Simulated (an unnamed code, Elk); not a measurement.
**AgCl: the valence top measured from core levels**

```yaml
crystal:
  lattice:
    - [0.00000, 2.77315, 2.77315]
    - [2.77315, 0.00000, 2.77315]
    - [2.77315, 2.77315, 0.00000]
  atoms:
    - { symbol: Ag, position: [0.50000, 0.50000, 0.50000] }
    - { symbol: Cl, position: [0.00000, 0.00000, 0.00000] }
```

Atoms are numbered in the order listed.

The cell is COD entry 9011666, as deposited and not checked against the literature; nothing was relaxed.

Computed with Elk 11.2.3 with local patches, DFT, PBE, all-electron APW+lo, Dirac cores, scalar-relativistic bands.

Numerical set-up: a Γ-centred 9×9×9 k mesh, Fermi–Dirac smearing of 0.0136 eV, R·Kmax = 8 on the mean sphere radius, lmax = 10, no spin polarisation; local orbitals for empty d or f shells were added to the species files; the unnamed code's LAPW agrees with Elk's plain run of this crystal within 0.15 eV in the gap (where the two part, Elk's levels and gaps are left out).

The cell is scaled evenly. Fractional coordinates are held (clamped ions).

Sphere radii are held at Ag 2.60, Cl 2.20 bohr; cores are solved by the Dirac equation on point nuclei.

Only quantities that a quadratic follows smoothly over the whole series are listed; rougher ones are left out.

```tsv
ln(V/Vcell)	Ag 3d5/2 below the valence top (eV)	Cl 2p3/2 below the valence top (eV)
-0.0619	350.606	184.606
-0.0408	350.535	184.520
-0.0202	350.469	184.437
0.0000	350.407	184.356
0.0100	350.377	184.317
0.0198	350.349	184.278
0.0392	350.294	184.203
0.0583	350.243	184.129
```

(1) Fit the series: how does the valence top move against each core level?

(2) One run, at ln(V/Vcell) = -0.0101, is withheld. Predict its row.

Results:

(1) Least-squares fits y = p0 + p1 x + p2 x² to the rows give Ag 3d5/2 below the valence top (eV): p1 = -3.01, p2 = 3.4; Cl 2p3/2 below the valence top (eV): p1 = -3.96, p2 = 1.1. Were the core levels fixed on an absolute scale, p1 would be the deformation potential of the valence top; they shift too, and differently on each atom.

(2) The fits give 350.438, 184.396; the run gave 350.438, 184.396.

Wall time of the runs with 2 atoms in the input: unnamed code, 11 s. They ran on one thread of various Arm Neoverse and Intel Xeon processors. The hosts were shared with other jobs. The unnamed code was a development build.
